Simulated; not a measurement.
## ZnS: estimating a missing relative

Method: DFT PBEsol, scalar-relativistic, plane waves, PAW. (420 eV cutoff, 10×10×10 k-mesh, Gaussian smearing of 0.02 eV, no spin polarisation)

Reference structure (relaxed):

```yaml
crystal:
  lattice:
    - [0.00000, 2.67805, 2.67805]
    - [2.67805, 0.00000, 2.67805]
    - [2.67805, 2.67805, 0.00000]
  atoms:
    - { symbol: Zn, position: [0.00000, 0.00000, 0.00000] }
    - { symbol: S, position: [0.25000, 0.25000, 0.25000] }
```

The Zn site (1 of 2 atoms in the primitive cell) was filled with other elements, and cell and atoms were relaxed; all kept the space group, which the relaxation cannot lower (axis ratios that it leaves free still change). L is the cube root of the primitive cell's volume, r the tabulated covalent radius (Cordero; sp³ for C, low spin for Mn, Fe and Co). The settings named are the parent's; mesh and smearing follow each cell.

Spin-orbit coupling is left out, which matters for the bands and energies of heavy elements.

```json
{"element": "Zn", "r (Å)": "1.22", "V (Å³/atom)": "19.21", "L (Å)": "3.374", "gap (eV)": "2.09", "ΔH_f (eV/atom)": "-0.822"}
{"element": "Hg", "r (Å)": "1.32", "V (Å³/atom)": "25.36", "L (Å)": "3.702", "gap (eV)": "metal", "ΔH_f (eV/atom)": "-0.187"}
{"element": "Ba", "r (Å)": "2.15", "V (Å³/atom)": "41.83", "L (Å)": "4.374", "gap (eV)": "2.67", "ΔH_f (eV/atom)": "-1.869"}
```

Energies of formation count from the elements' standard states in the same functional (gases as molecules, bromine and mercury as crystals, carbon as graphite, phosphorus as black phosphorus), at zero temperature and without zero-point motion.

Gaps are Kohn–Sham gaps over the whole zone.

Task: Estimate the volume per atom with Cd (r = 1.44 Å) from a straight line of L against r. How good is the estimate?

Result: Least squares gives L = 2.297 + 0.972 r (Å), with an rms miss of 0.095 Å, so L = 3.697 Å and V = L³/2 = 25.26 Å³/atom. The calculation gives 24.68 Å³/atom: the estimate is off by +2.3 % (0.028 Å in L), no more than the line's rms miss. One radius scale is a crude guide here: covalent radii are averages over molecular and coordination compounds and ignore charge transfer, moments and the kind of bonding, which can differ among these elements. Cd shares its group with Zn, Hg, so it has as many valence electrons, though the shells beneath differ.

Task: And its gap and formation energy?

Result: CdS is gapped by 1.01 eV, with ΔH_f = -0.637 eV/atom, within the range of this series. A negative value alone doesn't make it stable against other structures or compounds.

Time and hardware: 21 of the runs behind this took 0.83 to 58 s of wall time each (median 6.5 s), on 1 to 8 threads of Intel Xeon Platinum 8259CL (Skylake/Cascade Lake), where recorded. Some hosts were shared, so the times are rough. The program was a development build.
